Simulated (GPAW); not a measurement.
# GaP (P6_3mc) in GPAW: further runs

One crystal, GaP, is run at these levels: LDA, BEEF-vdW, optB88-vdW; tasks: equation of state, Born charges, phonons.

Program: GPAW 26.7.0. These are calculated values, not measurements. Logs are shortened: lines on timing, memory, paths and dates and some standing lists are left out, and cuts for length are marked. The log counts tension as positive stress, the text compression.

## (1) The structure

Symmetry: P6_3mc, No. 186, hexagonal system. Conventional cell: a = 3.842 Å, b = 3.842 Å, c = 6.333 Å, α = 90.00°, β = 90.00°, γ = 120.00°. Ga (site symmetry 3m) has 4 P at 2.36 to 2.37 Å as nearest neighbours. P (site symmetry 3m) is surrounded by 4 Ga at 2.36 to 2.37 Å.

Measurements of this composition are mostly on another form, of space group No. 216.

## (2) Equation of state, LDA

Input file run.py:

```python
from ase.eos import EquationOfState
from ase.io import Trajectory
from ase.spacegroup import crystal
from ase.units import GPa
from gpaw import GPAW, PW

# Ga 2b
# P 2b
atoms = crystal(['Ga', 'P'],
                basis=[[0.3333333333, 0.6666666667, 0.00005449],
                       [0.3333333333, 0.6666666667, 0.37394551]],
                spacegroup=186, setting=1,  # P6_3mc
                cellpar=[3.84171888, 3.84171888, 6.33293273, 90.0, 90.0, 120.0],
                primitive_cell=True)

traj = Trajectory('eos.traj', 'w')
volumes, energies = [], []
for x in [0.94, 0.96, 0.98, 1.0, 1.02, 1.04, 1.06]:
    a = atoms.copy()
    a.set_cell(atoms.cell * x**(1 / 3), scale_atoms=True)
    calc = GPAW(mode=PW(800),
                xc='LDA',
                kpts={'size': (6, 6, 3), 'gamma': True},
                occupations={'name': 'fermi-dirac', 'width': 0.05},
                setups='hgh',
                nbands=-10,
                convergence={'density': 1e-05, 'energy': 1e-05},
                maxiter=150,
                txt=f'eos-{x:.2f}.txt')
    a.calc = calc
    energies.append(a.get_potential_energy(force_consistent=True))
    volumes.append(a.get_volume())
    p = -a.get_stress()[:3].mean() / GPa
    calc.write(f'eos-{x:.2f}.gpw')
    traj.write(a)
    print(f'{x:.2f} {volumes[-1]:10.4f} A^3 {energies[-1]:14.6f} eV {p:9.3f} GPa', flush=True)

v0, e0, B = EquationOfState(volumes, energies, eos='birchmurnaghan').fit()
print(f'V0 = {v0:.4f} A^3, E0 = {e0:.6f} eV, B0 = {B / GPa:.2f} GPa')
```

Potentials or basis: HGH pseudopotentials, pw.

The run is started by

```
OMP_NUM_THREADS=1 python run.py
```

The log of the run:

```text
__  _  _
 | _ |_)|_||  |
 |__||  | ||/\| - 26.7.0

Input parameters:
  mode=PW(ecut=800.0),
  convergence={'density': 1e-05, 'energy': 1e-05},
  kpts=MonkhorstPack(size=(6, 6, 3), gamma=True),
  maxiter=150,
  nbands=-10,
  occupations=Occupations(name='fermi-dirac', width=0.05),
  setups={'default': 'hgh'},
  xc=XC(name='LDA')

Diagonalizing LCAO Hamiltonian
Converting LCAO to pw mode

           P

           Ga
        P

        Ga

Atoms  # Å, Bohr magnetons
|   | symbol |         x |        y |        z |    initial magnetic moments |
|---|--------|-----------|----------|----------|-----------------------------|
| 0 |     Ga | -0.000000 | 2.172739 | 0.000338 | ( 0.0000,  0.0000,  0.0000) |
| 1 |     Ga |  1.881647 | 1.086370 | 3.102165 | ( 0.0000,  0.0000,  0.0000) |
| 2 |      P | -0.000000 | 2.172739 | 2.319828 | ( 0.0000,  0.0000,  0.0000) |
| 3 |      P |  1.881647 | 1.086370 | 5.421655 | ( 0.0000,  0.0000,  0.0000) |

Unit cell  # Å
| periodic |         x |        y |        z |  lengths |     angles |
|----------|-----------|----------|----------|----------|------------|
|      yes |  3.763294 | 0.000000 | 0.000000 | 3.763294 |  90.000000 |
|      yes | -1.881647 | 3.259109 | 0.000000 | 3.763294 |  90.000000 |
|      yes |  0.000000 | 0.000000 | 6.203653 | 6.203653 | 120.000000 |

Number of symmetries: 6
Symmetry operations  # r_c * U_cc + t_c -> r_c
|   | kind |            matrix            |
|---|------|------------------------------|
| 0 |  σ   |  1, 1, 0,  0,-1, 0,  0, 0, 1 |
| 1 |  E   |  1, 0, 0,  0, 1, 0,  0, 0, 1 |
| 2 |  C3  |  0, 1, 0, -1,-1, 0,  0, 0, 1 |
| 3 |  σ   |  0,-1, 0, -1, 0, 0,  0, 0, 1 |
| 4 |  σ   | -1, 0, 0,  1, 1, 0,  0, 0, 1 |
| 5 |  C3  | -1,-1, 0,  1, 0, 0,  0, 0, 1 |

BZ-sampling:
  Number of BZ points: 108
  Number of IBZ points: 17

  Monkhorst-Pack size: [6, 6, 3]
  Monkhorst-Pack shift: [0.08333333333333333, 0.08333333333333333, 0.0]

K-points  # in reciprocal-cell coordinates
|     |                                coordinates |     weight |
|-----|--------------------------------------------|------------|
|   0 | (  0.00000000,   0.00000000,   0.00000000) | 0.00925926 |
|   1 | (  0.00000000,   0.00000000,   0.33333333) | 0.01851852 |
|   2 | (  0.16666667,   0.00000000,  -0.33333333) | 0.05555556 |
|   3 | (  0.16666667,   0.00000000,   0.00000000) | 0.05555556 |
|   4 | (  0.16666667,   0.00000000,   0.33333333) | 0.05555556 |
|   5 | (  0.33333333,  -0.16666667,   0.00000000) | 0.05555556 |
|   6 | (  0.33333333,  -0.16666667,   0.33333333) | 0.11111111 |
|   7 | (  0.33333333,   0.00000000,  -0.33333333) | 0.05555556 |
|   8 | (  0.33333333,   0.00000000,   0.00000000) | 0.05555556 |
|   9 | (  0.33333333,   0.00000000,   0.33333333) | 0.05555556 |
| ... |                                            |            |
|  16 | (  0.50000000,   0.50000000,   0.33333333) | 0.05555556 |

Plane wave coefficients: 3925
Cutoff: 800.0 eV

Spin-components: 1 (collinear spins)
Bands:           18
Projectors:      20
Spin-degeneracy: 2
Datatype:        complex128

Parallelization:
  kpt:    1
  domain: 1
  band:   1

Density:
  Valence electrons: 16.0
  Components: 1
  Grid points: [25 25 42]
  Charge: 0.0  # |e|

Potential:
  Grid points: [25 25 42]

species:
  HGH setup for Ga
      Valence Z=3, rloc=0.56000
      Local part coeffs: zeros
      Projectors:
          l=0, rc=0.61079
          l=1, rc=0.70460
          l=2, rc=0.98258
      Diagonal coefficients of nonlocal parts:
          l=0:  2.36932, -0.24901, -0.55180
          l=1:  0.74630, -0.51313
          l=2:  0.07544

    LCAO basis set for Ga:
      Name: atompaw.sz
      This basis set was not loaded from a file
      Number of radial functions: 2
      Number of spherical harmonics: 4
        l=0, rc=8.9500 Bohr: 1s e=-0.332 f=2.000
        l=1, rc=8.9500 Bohr: 1p e=-0.094 f=1.000
      Number of RI-basis functions 0

  HGH setup for P
      Valence Z=5, rloc=0.43000
      Local part coeffs: -6.65422
      Projectors:
          l=0, rc=0.38980
          l=1, rc=0.44080
      Diagonal coefficients of nonlocal parts:
          l=0:  6.84214,  3.85669
          l=1:  3.28261,  0.00000

    LCAO basis set for P:
      Name: atompaw.sz
      This basis set was not loaded from a file
      Number of radial functions: 2
      Number of spherical harmonics: 4
        l=0, rc=8.9500 Bohr: 1s e=-0.514 f=2.000
        l=1, rc=8.9500 Bohr: 1p e=-0.204 f=3.000
      Number of RI-basis functions 0

Reference energy: 0.000000  # eV

eigensolver:
  PPCG
  Converge bands: occupied
  niter=2

density mixing:
  MSR1-Mixer
  Pratt-step length: 0.05
  Maximum mixing coefficient: 0.75
  Old densities: 10
  SVD Regularization: 0.005
  Good broyden scale: 1.0
  Trust region scale: 1.0
  Backstep threshold: 4.0
  History deletion threshold: 6.0
  Fourier metric: weight=20.0, sigma=0.015

occupation numbers:
  Fermi-Dirac:
    width: 0.0500  # eV

poisson solver:
  ecut: 6400.0  # eV

xc functional:
  name: None

convergence criteria:
[... 6 lines left out ...]
|iter     | |      energy | eigst |  dens |
|---------|-|-------------|-------|-------|
|iter:   1| | -486.111258 | +0.01 |       |
|iter:   2| | -486.061219 | -1.37 | -0.82 |
|iter:   3| | -485.654525 | -2.01 | -0.85 |
|iter:   4| | -485.642016 | -2.89 | -1.49 |
|iter:   5| | -485.642721 | -4.16 | -2.19 |
|iter:   6| | -485.642799 | -5.41 | -2.81 |
|iter:   7| | -485.642798c| -6.55 | -3.54 |
|iter:   8| | -485.642798c| -7.52c| -3.86 |
|iter:   9| | -485.642798c| -8.03c| -4.63 |
|iter:  10| | -485.642798c| -8.74c| -5.69c|

Converged in 10 steps
Energy contributions relative to reference atoms: (reference = 0.000000)

Energy contributions:
  Kinetic:         275.815539
  Coulomb:        -602.573042
  Zero:            -22.161981
  External:          0.000000
  Xc:             -136.723314
  Entropy:          -0.000000
  Spinorbit:         0.000000
  ----------------------------
  Free energy:    -485.642798
  Extrapolated:   -485.642798

dipole moment: (0.000000, -0.000000, -5.836603)  # |e|*Ang

Fermi level: 5.097
Eigenvalues  # (at kpt = [0.000, 0.000, 0.000])
| band index |      eig [eV] | occ [0-2] |
|------------|---------------|-----------|
|          0 |        -8.579 |     2.000 |
|          1 |        -6.488 |     2.000 |
|          2 |        -2.682 |     2.000 |
|          3 |         3.091 |     2.000 |
|          4 |         3.091 |     2.000 |
|          5 |         4.210 |     2.000 |
[... 8 lines left out ...]
|         14 |        10.048 |     0.000 |
|         15 |        12.337 |     0.000 |
|        ... |               |           |
|         17 |        12.906 |     0.000 |

Gap: 1.386 eV
Transition (v -> c):
  (s=0, k=0, n=7, [0.00, 0.00, 0.00]) -> (s=0, k=15, n=8, [0.50, 0.50, 0.00])
Direct/indirect transitions are different
Direct gap: 1.497 eV
Transition at: (s=0, k=0, n=7, [0.00, 0.00, 0.00])

Stress tensor  # eV/Ang^3
|         x |         y |         z |
|-----------|-----------|-----------|
|  0.006708 | -0.000000 | -0.000000 |
| -0.000000 |  0.006708 |  0.000000 |
| -0.000000 |  0.000000 |  0.005885 |

# Writing to eos-0.94.gpw (mode='')
```

Wall time 1.9 min (1 thread of Arm Neoverse V2, shared host); peak memory 0.27 GiB.

Results:

* Equilibrium volume: 18.82 Å³/atom (rough: see the caveat)
* Bulk modulus at fixed shape and positions: 93 GPa (rough)

Energy against volume, from the lowest point:
| volume (Å³/atom) | energy (meV/atom) |
| --- | --- |
| 19.022 | 0.00 |
| 19.427 | 4.76 |
| 19.831 | 13.75 |
| 20.236 | 26.52 |
| 20.641 | 42.64 |
| 21.046 | 61.74 |
| 21.450 | 83.49 |

Caveat: the minimum lies near or beyond the end of the volumes run; the cell was scaled at fixed shape and fractional positions, which overstates the stiffness of a crystal with free parameters, most of all of layers and chains; HGH potentials are hard and often keep d shells in the core, so these values are rough.

[end of part 1 of 3]
